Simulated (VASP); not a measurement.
Crystal: Ti2O.

```
Ti O
1.0
     2.91940    0.00000    0.00000
    -1.45970    2.52827    0.00000
     0.00000    0.00000    4.71300
Ti O
2 1
Direct
  0.33333 0.66667 0.72126
  0.66667 0.33333 0.27874
  0.00000 0.00000 0.00000
```

| Item | Value |
| --- | --- |
| Program | VASP 6.6.1 |
| Task | single point |
| Functional | PBE |
| Potentials or basis | VASP PAW PBE potentials, release 64 (Ti_sv, O_h) |
| Cutoff | 1400 eV |
| k mesh | 13 × 13 × 7 |
| Occupations | gaussian, width 0.02 eV |
| Spin | no spin polarisation |

On this cell: pressure 12.1 GPa; largest force 1.035 eV/Å; band gap on the k mesh none (metal or under the smearing width).

The same run follows on a disturbed copy (grid = ENCUT=1400 k=13x13x7 ISMEAR=0 SIGMA=0.02 PREC=Accurate EDIFF=1e-08 LREAL=False ADDGRID=False LASPH=True; atoms moved at random, drawn with an rms of 0.1 Å):

```
Ti O
1.0
     2.91940    0.00000    0.00000
    -1.45970    2.52827    0.00000
     0.00000    0.00000    4.71300
Ti O
2 1
Direct
  0.31227 0.65209 0.70584
  0.68445 0.33052 0.28734
  0.98213 0.99536 0.00631
```

Question: What changes?

Answer: The energy (extrapolated to zero smearing) moves by +80.7 meV/atom; pressure 13.4 GPa; largest force 2.836 eV/Å; band gap on the k mesh none (metal or under the smearing width).

Forces in eV/Å, atoms in the order of the input:
```
Ti   0.185  0.169  2.825
Ti  -0.554 -0.061 -2.246
O    0.369 -0.108 -0.579
```

Stress tensor (GPa, compression positive):
```
10.06  0.92  0.13
 0.92  8.86  0.52
 0.13  0.52 21.30
```

Caveats: semilocal functionals often make such compounds metallic where correlation or magnetic order opens a gap, which also shifts bond lengths; forces of over 1 eV/Å show positions far from the minimum, so gaps and moduli don't describe the material at rest (some runs).

Timing: of two timed runs behind this (PBE single point; inputs of 3 atoms), the shorter took 2.9 min of wall time and the longer 13 min, on one MPI rank of Intel Xeon Platinum 8559C (Emerald Rapids). Launch command: `mpirun -np 1 vasp_std > vasp.out`. The hosts were shared with other jobs, which can slow a run.
